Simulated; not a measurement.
# TiO: the cost of one run

Method: DFT PBE, scalar-relativistic, plane waves, PAW.

18 further runs of the same task are left out: 1 for a known fault of the program, 17 set aside as unsound or not needed.

## (1) The structure to begin with

Symmetry: P-6m2, No. 187, hexagonal system. Conventional cell: a = 2.823 Å, b = 2.823 Å, c = 2.831 Å, α = 90.00°, β = 90.00°, γ = 120.00°. Around Ti (site symmetry -6m2) lie 6 O at 2.16 Å. O (site symmetry -6m2) is surrounded by 6 Ti at 2.16 Å.

Structure file:

```cif
data_structure
_symmetry_space_group_name_H-M 'P 1'
_symmetry_Int_Tables_number 1
_cell_length_a 2.8233
_cell_length_b 2.8233
_cell_length_c 2.8314
_cell_angle_alpha 90.000
_cell_angle_beta 90.000
_cell_angle_gamma 120.000
_cell_volume 19.55
loop_
_atom_site_label
_atom_site_type_symbol
_atom_site_fract_x
_atom_site_fract_y
_atom_site_fract_z
_atom_site_occupancy
Ti1 Ti 0.66667 0.33333 0.00000 1
O1 O 0.00000 0.00000 0.50000 1
```

It is the result of an earlier relaxation at this level (volume 9.77 Å³/atom; gap on the mesh: none (metal)).

## (2) The scan

The energy is mapped over two homogeneous strains (x along [1 0 0], y along [1 2 0], z along [0 0 1] of the conventional cell).

First coordinate, normal strain along x: 7 values from −11.0 %. Second coordinate, normal strain along y: 7 values from −11.0 %.

Nothing else is relaxed (fractional coordinates fixed). Energies count from the relaxed crystal. Points are written as (first, second).

## (3) Grid point (11.0 %, −11.0 %)

File input.yaml:

```yaml
crystal:
  lattice:
    - [3.1338535301, 0.0, 0.0]
    - [-1.5669267651, 2.1760874993, 0.0]
    - [0.0, 0.0, 2.8314363807]
  atoms:
    - { symbol: Ti, position: [0.6666666667, 0.3333333333, 0.0] }
    - { symbol: O, position: [0.0, 0.0, 0.5] }
basis:
  ecutwfc: 520.0
kpoints:
  mp_grid: { grid: [18, 18, 16] }
hamiltonian:
  xc: pbe
  pseudopotentials: { kind: paw, paw: { folder: soft_1 } }
scf:
  occupations: { method: gaussian, width: 0.15 }
output:
  forces: true
  stress: true
  eigenvalues: true
```

Started as:

```bash
> dft run input.yaml --threads 1 --pin off --max-ram 2048MiB --backend cpu --events-out ev --progress --plain --runs-dir out
```

What time and memory should one allow on 1 thread of Arm Neoverse V1, shared host?

About 31 s, with a peak of 0.6 GiB.
